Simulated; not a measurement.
# MgTe (P6_3/mmc): band structure with PBE0

Aim: the band structure of MgTe with PBE0.

Program: an electronic-structure code. These are calculated values, not measurements. Logs are shortened: lines on timing, memory, paths and dates and some standing lists are left out, and cuts for length are marked.

## 1. The crystal as given

Symmetry: P6_3/mmc, No. 194, hexagonal system. The conventional cell has a = 4.214 Å, b = 4.214 Å, c = 6.862 Å, α = 90.00°, β = 90.00°, γ = 120.00°. Around Te (site symmetry -6m2) lie 6 Mg at 2.98 Å. Mg (site symmetry -3m) has 6 Te at 2.98 Å as nearest neighbours.

The cell comes from a database or a generator and needn't be the stable form of this composition.

## 2. Band structure, PBE0

input reads:

```
crystal:
  lattice:
    - [4.2142942202, 0.0, 0.0]
    - [-2.1071471101, 3.6496858537, 0.0]
    - [0.0, 0.0, 6.86211178]
  atoms:
    - { symbol: Te, position: [0.6666666667, 0.3333333333, 0.75] }
    - { symbol: Te, position: [0.3333333333, 0.6666666667, 0.25] }
    - { symbol: Mg, position: [0.0, 0.0, 0.0] }
    - { symbol: Mg, position: [0.0, 0.0, 0.5] }
hamiltonian:
  xc: pbe0
  pseudopotentials: { kind: paw }
kpoints:
  mp_grid: { grid: [6, 6, 4] }
  band_path:
    path:
      - [[0.0, 0.0, 0.0], [0.5, 0.0, 0.0], [0.3333333333, 0.3333333333, 0.0], [0.0, 0.0, 0.0], [0.0, 0.0, 0.5], [0.5, 0.0, 0.5], [0.3333333333, 0.3333333333, 0.5], [0.0, 0.0, 0.5]]
      - [[0.5, 0.0, 0.5], [0.5, 0.0, 0.0]]
      - [[0.3333333333, 0.3333333333, 0.0], [0.3333333333, 0.3333333333, 0.5]]
    npoints: 4
scf:
  occupations: { method: fermi_dirac, width: 0.05 }
  n_extra_bands: 10
output:
  forces: true
  stress: true
  eigenvalues: true
  fatbands: false
  write_density: true
  write_potential: true
  elf: true
  volumetric_format: npy
```

Potentials or basis: built-in PAW.

The log of the run:

```text
Warning: output.stress: scf.convergence.dr2_threshold = 1e-7 eV (the SCF's general default) is looser than the 4e-10 eV advised for a printed stress (1e-10 eV for each atom of the cell: 4). What an SCF threshold leaves in a stress goes as its square root, and in the free energy as the threshold itself, and one threshold admits the most on a small cell: of the crystals measured, under no hybrid functional and no lock of the moments, on runs that ended without the residual-converged pass, on stresses that held no estimate of that error, the worst erred by over 100 MPa in a component at 1e-7 eV an atom and by under 5 at 1e-10. Set scf.convergence.dr2_threshold to 4e-10 eV or tighter. The threshold is an SCF's pass mark: one that does not reach it within its budget of iterations ends unconverged, or closes short of it on a stop that the run arms, and scf.convergence.dr2_threshold's page says what that costs each kind of run
Warning: output.stress: scf.exx.energy_threshold = 1e-6 eV is looser than the 4e-8 eV advised for a stress under a hybrid functional (1e-8 eV for each atom of the cell: 4). Every SCF of the exchange loop can meet its threshold on dr2 while the loop round them stops early: no threshold on dr2 bounds what that leaves in the stress. Set scf.exx.energy_threshold to 4e-8 eV or tighter. The threshold is the loop's pass mark: a loop that does not reach it within its budget of cycles ends unconverged, and scf.exx.energy_threshold's page has the law
scf.n_extra_bands = 10 over 26 filled bands (N_el = 52.0): the run solves 36 bands
GPUs: using 1 of 1 available (devices: 1).
Engine: dft, x86_64-unknown-linux-gnu
Pseudopotentials: kind: paw
Pseudopotential: Te, paw, valence charge 16, recommended cutoff 420 eV (normal), Te.paw
Pseudopotential: Mg, paw, valence charge 10, recommended cutoff 420 eV (normal), Mg.paw
Functional definition: PBE0
  parameter a = 0.25
  parameter kappa = 0.804
  parameter beta = 0.06672455060314922
  exchange = (1 - a)*pbe_x(kappa = kappa, mu = beta*pi^2/3) + a*exact_x
  correlation = pbe_c(beta = beta)
device memory: the entry about to start is reckoned to put 1.2 GiB on a device that reports 28.1 GiB free (of which the cap on the GPU budget leaves the run 18.0 GiB)
GPU FFT provider: cuFFT
GPU libraries: cuBLAS 13.8.2, cuFFT 12.4.0, cuSOLVER 12.3.4
Crystal: 4 atoms, lattice volume = 105.545 Å³
Basis set: ecut = 420 eV, 2045 PW (Γ), exchange–correlation on 60×60×96 points (8 copies of the dense FFT grid, shifted against one another)
Bands: 36, of which v1, the nominal top of the filled ones, is band 26 counted from 1 (25 counted from 0)
Symmetry: 24 space group operations
Space group: P63/mmc (ITA 194), of the structure as read, at distance tolerance 4.7e-5 Å
k-points: 21 of 144
Non-local potential: Te, projectors of the file, l = 0: 2, l = 1: 2, l = 2: 2, l = 3: 2
Non-local potential: Mg, projectors of the file, l = 0: 3, l = 1: 2, l = 2: 1
PAW form: soft (Blöchl's): semilocal exchange-correlation on the pseudo side does not see the compensation charge
PAW frozen core: Te, regenerated for the run's functional, and the local potential with it (the file was generated under x = pbe(κ = 0.804, μ = 0.2195149727645171), c = pbe(β = 0.06672455060314922))
PAW frozen core: Mg, regenerated for the run's functional, and the local potential with it (the file was generated under x = pbe(κ = 0.804, μ = 0.2195149727645171), c = pbe(β = 0.06672455060314922))
PAW one-centre angular grid: Te, 590 points (default); XC on 64 Gauss nodes
PAW one-centre angular grid: Mg, 110 points (default); XC on 64 Gauss nodes
Initial density: superposition of atomic densities (neutral atoms: chi_scale 0, normalization atom), corrected by the library's trained network
[... 44 lines left out ...]
NSCF: frozen V_eff on 39 k-points, pencils in batches of 32, up to order 160
hybrid SCF converged: 2 outer / 9 inner (+3 warm-up), last move |dexx| = 5.96e-7 eV, tail = 4.77e-8 eV
Stability not checked: this state was not tested for a lower state beside it, because the functional holds exact exchange (a hybrid, or Hartree-Fock), whose exchange loop this test does not read (fock_operator; see scf.lower_state_search)
Free energy (F): -17819.389763 eV
Frozen-core exchange: fock
Harris-Foulkes:  -17819.389763 eV  (|F-HF|=2.51e-10)
Internal energy: -17819.389763 eV  (E = F + TS)
E sigma→0 (E₀):  -17819.389763 eV
Fermi energy:    7.955833 eV
--- Per-component energies (eV) ---
  E_band       = -1361.851112
  E_kinetic    = 514.057014
  E_local      = -5613.306173  (includes V_loc(G=0)·N_el)
  E_nonlocal   = -432.428451
  E_hartree    = 2717.054532
  E_xc         = -237.551014
  E_vxc        = -220.428451  (∫ρ·V_xc dr)
  E_exx        = -214.791412  (= α·E_x^exact, valence–valence)
  E_paw        = -9775.461595  (= ΣΔE_a)
  E_vpaw       = -614.272877  (= ΣTr[D̂ρ^β])
  E_aug_tail   = -0.000370  (compensation charges beyond the density's cutoff)
  E_ewald      = -4776.556788
  E_core_change = -0.405505  (= ΣΔE_core)
  E_smearing   = -0.000000  (= −TS)
  E_closure    = -0.000002  (closes the sum)
  Σ components = -17819.389763   (vs F -17819.389763, Δ=3.64e-12)
--- Forces (eV/Å), atoms counted from 1 ---
  atom   1  Te    -0.00000000     0.00000000    -0.00000000
  atom   2  Te    -0.00000000    -0.00000000     0.00000000
  atom   3  Mg     0.00000000    -0.00000000     0.00000000
  atom   4  Mg    -0.00000000    -0.00000000     0.00000000
  max |Σ_I F_I| component: 2.71e-19 eV/Å
--- Stress (GPa, compression-positive) ---
       -0.525813      -0.000000      -0.000000
        0.000000      -0.525813       0.000000
       -0.000000       0.000000      -0.545701
  P = ⅓ Tr σ = -0.5324 GPa (-5.324 kbar)
--- Band table (eV; the first three rows and the last of 21) ---
  k-point 0: bands = ["-74.4898", "-74.4894", "-39.3869", "-39.3855", "-39.3855", "-39.3846", "-39.3846", "-39.3795", "-31.2778", "-31.2778", "-31.2759", "-31.2759", "-31.2737", "-31.2737", "-31.2737", "-31.2737", "-31.2693", "-31.2683", "-5.7769", "-4.4881", "1.4753", "6.2512", "6.2512", "6.7188", "6.7188", "6.8942", "10.2228", "11.2516", "13.5012", "13.7817", "13.7817", "14.8352", "14.8352", "15.1843", "15.1843", "15.6001"]
  k-point 1: bands = ["-74.4897", "-74.4895", "-39.3858", "-39.3853", "-39.3853", "-39.3847", "-39.3847", "-39.3806", "-31.2775", "-31.2775", "-31.2762", "-31.2762", "-31.2737", "-31.2737", "-31.2737", "-31.2737", "-31.2692", "-31.2685", "-5.6314", "-4.7393", "2.0884", "5.6039", "6.3227", "6.3227", "6.6547", "6.6547", "10.8964", "11.3001", "13.4829", "13.4829", "13.9281", "13.9281", "14.0886", "15.5695", "16.4776", "16.5306"]
  k-point 2: bands = ["-74.4896", "-74.4896", "-39.3850", "-39.3850", "-39.3850", "-39.3850", "-39.3832", "-39.3832", "-31.2769", "-31.2769", "-31.2769", "-31.2769", "-31.2737", "-31.2737", "-31.2737", "-31.2737", "-31.2688", "-31.2688", "-5.2340", "-5.2340", "3.6334", "3.6334", "6.4925", "6.4925", "6.4925", "6.4925", "11.3067", "11.3067", "13.4118", "13.4118", "13.4118", "13.4118", "14.8801", "14.8801", "17.2442", "17.2442"]
  k-point 20: bands = ["-74.4895", "-74.4895", "-39.3859", "-39.3859", "-39.3858", "-39.3858", "-39.3831", "-39.3831", "-31.2773", "-31.2773", "-31.2772", "-31.2772", "-31.2725", "-31.2725", "-31.2721", "-31.2721", "-31.2676", "-31.2676", "-4.1691", "-4.1691", "2.5631", "2.5631", "2.8811", "2.8811", "6.1231", "6.1231", "11.7383", "11.7383", "11.7872", "11.7872", "15.0547", "15.0547", "16.1668", "16.1668", "16.9793", "16.9793"]
```

bands.tsv:

```text
# k_distance	band_0	band_1	band_2	band_3	band_4	band_5	band_6	band_7	band_8	band_9	band_10	band_11	band_12	band_13	band_14	band_15	band_16	band_17	band_18	band_19	band_20	band_21	band_22	band_23	band_24	band_25	band_26	band_27	band_28	band_29	band_30	band_31	band_32	band_33	band_34	band_35
[... 59 lines left out ...]
6.076865	-82.445351	-82.445351	-47.341696	-47.341696	-47.341617	-47.341617	-47.338976	-47.338976	-39.233154	-39.233154	-39.233069	-39.233069	-39.228302	-39.228302	-39.227965	-39.227965	-39.223398	-39.223398	-12.124960	-12.124960	-5.392774	-5.392774	-5.074705	-5.074705	-1.832729	-1.832729	3.782507	3.782507	3.831384	3.831384	7.098825	7.098825	8.210929	8.210929	9.023464	9.023464
```

Wall time 2.1 min (1 × NVIDIA H100 80GB HBM3 with 2 threads of AMD EPYC 7R13 (Zen 3), shared host); peak memory 3.2 GiB.

What came out:

* Free energy: -17819.3898 eV
* Pressure: -0.5 GPa
* Band gap on the k mesh: 2.14 eV, indirect (least direct gap 3.33 eV)
* Band gap along the path: 2.14 eV, indirect (least direct gap 3.33 eV)

Levels at the corners of the path, in eV from the valence-band top:
| point | band 22 | band 23 | band 24 | band 25 | band 26 | band 27 | band 28 | band 29 | band 30 | band 31 |
| --- | --- | --- | --- | --- | --- | --- | --- | --- | --- | --- |
| Γ | -0.64 | -0.64 | -0.18 | -0.18 | 0.00 | 3.33 | 4.36 | 6.61 | 6.89 | 6.89 |
| M | -3.95 | -3.21 | -2.09 | -2.02 | -0.64 | 3.61 | 3.80 | 4.70 | 5.92 | 8.24 |
| K | -3.11 | -3.11 | -3.10 | -2.40 | -2.40 | 2.14 | 7.39 | 7.70 | 7.70 | 8.12 |
| Γ | -0.64 | -0.64 | -0.18 | -0.18 | 0.00 | 3.33 | 4.36 | 6.61 | 6.89 | 6.89 |
| A | -3.26 | -0.40 | -0.40 | -0.40 | -0.40 | 4.41 | 4.41 | 6.52 | 6.52 | 6.52 |
| L | -5.08 | -1.62 | -1.62 | -1.49 | -1.49 | 3.49 | 3.49 | 5.02 | 5.02 | 8.16 |
| H | -4.33 | -4.01 | -4.01 | -0.77 | -0.77 | 4.84 | 4.84 | 4.89 | 4.89 | 8.16 |
| A | -3.26 | -0.40 | -0.40 | -0.40 | -0.40 | 4.41 | 4.41 | 6.52 | 6.52 | 6.52 |
| L | -5.08 | -1.62 | -1.62 | -1.49 | -1.49 | 3.49 | 3.49 | 5.02 | 5.02 | 8.16 |
| M | -3.95 | -3.21 | -2.09 | -2.02 | -0.64 | 3.61 | 3.80 | 4.70 | 5.92 | 8.24 |
| K | -3.11 | -3.11 | -3.10 | -2.40 | -2.40 | 2.14 | 7.39 | 7.70 | 7.70 | 8.12 |
| H | -4.33 | -4.01 | -4.01 | -0.77 | -0.77 | 4.84 | 4.84 | 4.89 | 4.89 | 8.16 |

Caveat: spin-orbit coupling is left out, which moves the levels of the heavy elements; the PAW data sets come from PBE, with cores solved anew for the run's functional, which leaves a small shift of forces and pressure; the thresholds are loose for stress.
